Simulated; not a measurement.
Calculated with an electronic-structure code: Cs2InAgCl6, relaxation

The input file (plane waves):

```yaml
crystal:
  lattice:
    - [0.0, 5.290578, 5.290578]
    - [5.290578, 0.0, 5.290578]
    - [5.290578, 5.290578, 0.0]
  atoms:
    - { symbol: Cs, position: [0.25, 0.25, 0.25] }
    - { symbol: Cs, position: [0.75, 0.75, 0.75] }
    - { symbol: In, position: [0.0, 0.0, 0.0] }
    - { symbol: Ag, position: [0.5, 0.5, 0.5] }
    - { symbol: Cl, position: [0.76021, 0.23979, 0.23979] }
    - { symbol: Cl, position: [0.23979, 0.76021, 0.23979] }
    - { symbol: Cl, position: [0.23979, 0.76021, 0.76021] }
    - { symbol: Cl, position: [0.76021, 0.23979, 0.76021] }
    - { symbol: Cl, position: [0.23979, 0.23979, 0.76021] }
    - { symbol: Cl, position: [0.76021, 0.76021, 0.23979] }
  symmetry: { tolerance: 0.0003 }
kpoints:
  mp_grid: { grid: [4, 4, 4], shift: [0, 0, 0] }
magnetization:
  spin_polarized: false
scf:
  occupations: { method: fermi_dirac, width: 0.05 }
  lower_state_search: "off"
hamiltonian:
  pseudopotentials: { kind: paw }
  xc: pbe
basis:
  ecutwfc: 420
  fft_grid_basis: typed
relax:
  max_steps: 60
  cell: { p_target: 0.0 }
  f_tol: 0.03
output:
  forces: true
  stress: true
  eigenvalues: true
  bader: true
  populations: true
  elf: true
  write_potential: true
  volumetric_format: npy
  dos:
    e_range: [-12, 8]
    de: 0.05
    projected: { site_lists: { Ag: [Ag], Cl: [Cl], Cs: [Cs], In: [In] } }
  write_density: true
checkpoint:
  read: saved_state
```

The command:

```bash
dft run input.yaml --threads 2 --pin off --max-ram 2560MiB --backend cpu --events-out ev --progress --plain --runs-dir out
```

Origin of the cell: a database entry, scaled a little.

The saved state is a converged single point of the same cell.

Steps («new basis» is an SCF on plane waves selected anew at the same cell):

```
step  ΔF (meV/atom)  max force component (eV/Å)  P (GPa)  volume (Å³)  SCF iterations   step was
   1            0.0                       0.207     0.89       296.17               6   accepted
   2           -2.4                       0.058     0.05       301.63               5   accepted
   3           -2.6                       0.012     0.03       302.58               5   accepted
   4           -2.7                       0.012     0.03       302.58               6  new basis
```

Before:

Space group Fm-3m (No. 225); the run's cell has a = 7.482 Å, b = 7.482 Å, c = 7.482 Å, α = 60.00°, β = 60.00°, γ = 60.00°. Shortest distances: Cl–In 2.54 Å, Ag–Cl 2.75 Å, Cl–Cl 3.59 Å.

The relaxed structure.

Space group Fm-3m (No. 225); the run's cell has a = 7.536 Å, b = 7.536 Å, c = 7.536 Å, α = 60.00°, β = 60.00°, γ = 60.00°. Shortest distances: Cl–In 2.57 Å, Ag–Cl 2.76 Å.

```xyz
10
Lattice="0.0000 5.3285 5.3285 5.3285 0.0000 5.3285 5.3285 5.3285 0.0000" Properties=species:S:1:pos:R:3 pbc="T T T"
Cs    2.6642    2.6642    2.6642
Cs    7.9927    7.9927    7.9927
In    0.0000    0.0000    0.0000
Ag    5.3285    5.3285    5.3285
Cl    2.5704    5.3285    5.3285
Cl    5.3285    2.5704    5.3285
Cl    8.0866    5.3285    5.3285
Cl    5.3285    8.0866    5.3285
Cl    5.3285    5.3285    2.5704
Cl    5.3285    5.3285    8.0866
```

```yaml
Free_energy_lowered_by: 2.7 meV/atom
Volume_change: 2.16 %
Final_pressure: 0.03 GPa
Relaxation_steps_listed: 4
Formation_energy_elements_under_the_same_functional_gases_as_molecules_uncorrected: -1.427 eV/atom
```

Caveats: the relaxation held the start's symmetry, so the end may be a saddle point.

Time: 52 s on 2 threads of Arm Neoverse V1, on a shared host, peak memory 0.71 GiB, from a saved density.
